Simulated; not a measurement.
**SrIr₂: pressure against volume**

SrIr₂, Fd-3m, a = 7.746 Å. The structure is a COD entry; whether it is the stable form wasn't checked. The program: PBE, PAW, 420 eV, Γ-centred 8×8×8 mesh on 6 atoms, Gaussian smearing 0.10 eV; no spin polarisation. Symmetry fixes shape and atoms, so the cell is only scaled; pressure is positive in compression.

```tsv
V (Å³/atom)	P (GPa)
17.039	25.65
17.620	17.47
18.201	10.61
18.782	4.84
19.363	-0.01
19.943	-4.08
20.524	-7.50
21.299	?
```

Question: Take V0 = 19.363 Å³/atom, count pressures from its P0 = -0.01 GPa, fit the third-order Birch–Murnaghan form to the other rows, and predict the missing pressure.

Answer: With the Eulerian strain f = ½[(V0/V)^(2/3) − 1] and y = (P − P0)/[3f(1 + 2f)^(5/2)], the form is the line y = B0 + 1.5 B0 (B0′ − 4) f. Rows (f, y): 0.04449, 155.4; 0.03245, 153.4; 0.02106, 151.6; 0.01026, 149.8; -0.00974, 146.3; -0.01904, 144.5. Means f = 0.01325, y = 150.17; Σ(Δf)² = 0.002986, ΣΔfΔy = 0.5097; the slope is their ratio. y = 147.9 + 170.7 f GPa, so B0 = 147.9 GPa and B0′ = 4 + 2 × (170.7)/(3 × 147.9) = 4.77. At V = 21.299, f = -0.03078, y = 142.65 and P = -11.25 GPa. The run gave -11.20 GPa, so the fit is 0.05 GPa too low, a small miss on the scale of the series. The form still works here, 22 % of the fitted range beyond its end.

Spin–orbit coupling is left out, which can shift energies with elements as heavy as these.

Cost: 8 runs of about 1.7 core-minutes in all, on Arm Neoverse V2 (shared hosts).